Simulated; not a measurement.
# Field gradients of Ta₂O₅ from run to run

Cell of run 1: a Materials Project structure (computed, not necessarily an observed phase), taken as it stands.

Space group Pm (No. 6); a = 6.2274, b = 3.8754, c = 7.4249 Å.

```
site  Wyckoff  site symmetry       x       y       z
 Ta1       1a              m  0.0022  0.0000  0.0003
 Ta2       1a              m  0.0028  0.0000  0.5007
 Ta3       1a              m  0.5342  0.0000  0.2503
 Ta4       1a              m  0.4708  0.0000  0.7503
  O5       1b              m  0.0086  0.5000  0.0012
  O6       1b              m  0.0089  0.5000  0.4991
  O7       1b              m  0.5699  0.5000  0.2505
  O8       1b              m  0.4414  0.5000  0.7505
  O9       1a              m  0.3188  0.0000  0.0635
 O10       1a              m  0.8805  0.0000  0.2504
 O11       1a              m  0.6952  0.0000  0.5683
 O12       1a              m  0.3203  0.0000  0.4387
 O13       1a              m  0.1280  0.0000  0.7504
 O14       1a              m  0.6937  0.0000  0.9338
```

One atom of each set is listed.

All runs are DFT with the program (plane waves and PAW, scalar-relativistic unless spin–orbit coupling is named, Γ-centred meshes, Fermi–Dirac smearing where given) in this cell.

Run 1: PBE, gradients read without the response of the cores, atoms as given; 420 eV, 4×6×4 k-points, smearing 0.02 eV.
Run 2: r2SCAN, gradients read without the response of the cores, atoms as given; 500 eV, 4×6×4 k-points, smearing 0.02 eV.
Run 3: PBE with spin–orbit coupling, gradients read without the response of the cores, atoms as given; 420 eV, 4×6×4 k-points, smearing 0.02 eV.

```tsv
run	Ta1 V_zz (η)	Ta2 V_zz (η)	Ta3 V_zz (η)	Ta4 V_zz (η)	O5 V_zz (η)
1	-32.0 (0.85)	-32.0 (0.85)	-46.6 (0.74)	-46.5 (0.91)	-1.33 (0.06)
2	?	?	?	?	?
3	-32.3 (0.84)	-32.3 (0.84)	-46.8 (0.74)	-46.8 (0.91)	-1.37 (0.05)
```

V_zz in 10²¹ V/m²; 5 of the 14 sets of like atoms are followed.

Task: Estimate the row of run 2.

Result: Ta1: -31.1 (0.88); Ta2: -31.1 (0.88); Ta3: -46.7 (0.77); Ta4: -46.5 (0.94); O5: -1.54 (0.13). It lies nearest to run 1, from whose tensors on these sites it differs by 0.92 at most (largest principal value of the difference, on Ta1). Taken one at a time, the functional (r2SCAN with its higher cutoff) moves the tensors on these sites by up to 0.92 (largest principal value of the change, on Ta1), spin–orbit coupling by 0.33 (Ta4).

In run 2 the atoms aren't at the calculated equilibrium (largest force 0.28 eV/Å). The cell isn't the equilibrium one in run 2 (calculated pressure -7 GPa), and the entry's cell may itself be off.

Run times: 3 timed runs behind this (inputs of 14 atoms) took 50 s to 6.3 min of wall time each, on one thread of Intel Xeon Platinum 8488C (Sapphire Rapids). Launch command: `dft run input.yaml --threads 1 --pin off --max-ram 3072MiB --backend cpu --events-out ev --progress --plain --runs-dir out`. The hosts were shared, so the times are rough. The program was a development build.
